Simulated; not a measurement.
Crystal: ThTe.

```
CELL_PARAMETERS angstrom
3.88851 0.00000 0.00000
0.00000 3.88851 0.00000
0.00000 0.00000 3.88851
ATOMIC_POSITIONS crystal
Th 0.50000 0.50000 0.50000
Te 0.00000 0.00000 0.00000
```

The cell isn't the ideal one: volume scaled by 1.04.

Base run:

```yaml
Program: an electronic-structure code
Functional: RPBE
Potentials_or_basis: all-electron LAPW, scalar-relativistic
Cutoff: 148 eV (chosen from the basis error)
Basis_error_allowed: 0.001 eV/atom
k_mesh: 7 × 7 × 7
Occupations: gaussian, width 0.1 eV
Spin: no spin polarisation
```

Its results: band gap on the k mesh none (metal or under the smearing width); pressure -0.5 GPa.

Q: The run is repeated on the same cell with these changes: functional from RPBE to PBE; occupations from gaussian, width 0.1 eV to gaussian, width 0.02 eV. What comes out?

A: Band gap on the k mesh none (metal or under the smearing width); pressure -2.0 GPa.

Caveats: spin-orbit coupling is left out, which moves the levels of the heavy elements.

Wall time of the runs with 2 atoms in the input: PBE single point, 3.3 s; RPBE single point, 3.5 s. They ran on 2 threads of AMD EPYC 7R43 (Zen 3). This isn't a like-for-like benchmark. The hosts were shared, and the program was a development build.
